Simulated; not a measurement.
Crystal: TlBi2.

```xyz
3
Lattice="5.7087 0.0000 0.0000 -2.8543 4.9438 0.0000 0.0000 0.0000 3.3938" Properties=species:S:1:pos:R:3 pbc="T T T"
Bi    0.0000    3.2959    1.6969
Bi    2.8543    1.6479    1.6969
Tl    0.0000    0.0000    0.0000
```

The cell is a database's computed one.

Program: an electronic-structure code. Alike in all runs: potentials or basis built-in PAW; cell as given; cutoff (eV) 420; smearing fermi-dirac 0.05 eV. Hardware: 2 threads of Intel(R) Xeon(R) Platinum 8488C (Sapphire Rapids), with other jobs on the host.

Question: Order these runs on this cell by their wall time, lowest first.
A. task single point; level PBEsol0; spin off; k mesh 3 × 3 × 4; mesh quality coarse
B. task band structure; level LDA; spin SOC, no magnetisation; k mesh 5 × 5 × 6; points for each segment of the path 14; mesh quality not flagged
C. task band structure; level LDA; spin off; k mesh 6 × 6 × 8; points for each segment of the path 14; mesh quality not flagged

Answer: C (5.2 s), A (14 s), B (55 s).

Caveats: some runs use coarse meshes.

Runs at the PBE level aren't shown here.
